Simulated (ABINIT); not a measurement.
## BeB2 in ABINIT: convergence with k mesh

The system is BeB2.

```
CELL_PARAMETERS angstrom
2.92969 0.00000 0.00000
-1.46485 2.53719 0.00000
0.00000 0.00000 2.87733
ATOMIC_POSITIONS crystal
B 0.66667 0.33333 0.50000
B 0.33333 0.66667 0.50000
Be 0.00000 0.00000 0.00000
```

The cell comes from a database or a generator and needn't be the stable form of this composition.

- Program: ABINIT 10.8.3 (patched build)
- Task: single point
- Functional: PBE
- Potentials or basis: PseudoDojo NC SR PBE v0.4 stringent
- Cutoff: 1442 eV
- k mesh: 2 × 2 × 2
- Occupations: fermi-dirac, width 0.1 eV
- Spin: no spin polarisation

These are the settings of the first run; the series varies k mesh, with any setting tied to it.

Hardware: 1 thread of Arm Neoverse V1 (shared host).

```csv
k mesh,"energy less the tightest run, at zero smearing (meV/atom)",pressure (GPa),SCF cycles,CPU time (s),peak memory (GiB)
2 × 2 × 2,319.29,3.42,8,2.6,0.06
3 × 3 × 3,132.06,-0.64,7,4,0.07
4 × 4 × 4,-19.88,-1.87,8,6.7,0.07
6 × 6 × 5,-20.47,-0.84,8,12,0.07
8 × 8 × 7,7.84,-0.28,8,21,0.08
9 × 9 × 8,-0.60,-0.49,8,31,0.09
10 × 10 × 9,-1.32,-0.43,8,36,0.09
12 × 12 × 11,2.26,-0.42,8,58,0.11
15 × 15 × 14,0.00,-0.46,8,110,0.15
```

Against the tightest run, the pressure stays within 0.1 GPa from 9 × 9 × 8 on. Not settled before the last step: the energy (to 1 meV/atom). Meshes of other sizes hit other points, so gaps and Fermi surfaces needn't settle smoothly. The tightest run that finished is the yardstick and may itself not be fully converged.
